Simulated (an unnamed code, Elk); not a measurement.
## Band structure of Bi₂Se₃

```xyz
5
Lattice="2.0715 1.1960 9.5453 -2.0715 1.1960 9.5453 0.0000 -2.3920 9.5453" Properties=species:S:1:pos:R:3 pbc="T T T"
Bi    0.0000    0.0000   11.4773
Bi    0.0000    0.0000   17.1587
Se    0.0000    0.0000    0.0000
Se    0.0000    0.0000    6.0622
Se    0.0000    0.0000   22.5738
```

Atoms are numbered in the order listed.

The cell is COD entry 9011965, as deposited and not checked against the literature; nothing was relaxed.

No spin–orbit coupling, which matters for the heavy atoms here.

Computed with DFT, TB-mBJ exchange potential with LDA correlation, all-electron APW+lo, Dirac cores, scalar-relativistic bands in Elk 11.2.3 with local patches.

The runs use a Γ-centred 6×6×6 k mesh, Fermi–Dirac smearing of 0.0136 eV, R·Kmax = 8 on the mean sphere radius, lmax = 10, no spin polarisation; the unnamed code's LAPW agrees with Elk's plain run of this crystal within 0.15 eV in the gap (where the two part, Elk's levels and gaps are left out).

Points in fractions of the reciprocal vectors of this cell: Γ (0, 0, 0), T (0.5, 0.5, 0.5), H2 (0.823, 0.177, 0.5), H0 (0.5, -0.177, 0.177), L (0.5, 0, 0), S0 (0.339, -0.339, 0), S2 (0.661, 0, 0.339), F (0.5, 0, 0.5). The path runs Γ–T–H2–H0–L–Γ–S0–S2–F. Energies are in eV from the top of the valence band; (×n) counts levels within 4 meV of each other, which need not be degenerate by symmetry.

Q: Is there a gap, and where are the band edges?

A: 0.70 eV, direct at Γ.

Q: List the levels between -5 and 5 eV at the symmetry points.

A: 
Γ: -2.14, -2.11, -2.00 (×2), -1.99 (×2), -1.38 (×2), 0.00, 0.70, 1.59 (×2), 2.43, 2.93 (×2)
T: -2.74, -2.12 (×2), -1.76 (×2), -1.53 (×2), -1.40, -0.35, 0.96, 1.89 (×2), 2.39, 2.58 (×2)
H2: -4.89, -4.33, -4.31, -3.99, -3.29, -2.63, -1.93, -1.14, -0.75, 1.97, 2.47, 3.06, 4.01, 4.70, 4.77
H0: -4.89, -4.33, -4.31, -3.99, -3.29, -2.63, -1.93, -1.14, -0.75, 1.97, 2.47, 3.06, 4.01, 4.70, 4.77
L: -3.52, -3.37 (×2), -3.08, -2.93, -2.16, -1.40, -0.56, 1.21, 2.12, 3.28, 3.34, 4.37, 4.46, 4.50
S0: -4.91, -4.40, -4.27, -4.00, -3.00, -2.94, -1.82, -1.25, -0.75, 1.98, 2.75, 2.80, 4.24, 4.43, 4.82
S2: -4.91, -4.40, -4.27, -4.00, -3.00, -2.94, -1.82, -1.25, -0.75, 1.98, 2.75, 2.80, 4.24, 4.43, 4.82
F: -4.22, -3.87, -3.56, -2.65, -1.90, -1.80, -1.77, -1.01, 1.66, 2.19, 2.75, 3.27, 3.71, 4.28

Q: What is the character of the state at the top of the valence band on the path?

A: Se p 55 %, Bi s 10 % inside the spheres, with 32 % between them (or in higher l).

Q: What is the character of the state at the bottom of the conduction band on the path?

A: Bi p 37 %, Se s 12 % inside the spheres, with 47 % between them (or in higher l).

Wall-clock times with 5 atoms in the input: unnamed code, 2.4 min, on 2 threads of Arm Neoverse V1. The hosts were shared, and the unnamed code was a development build.
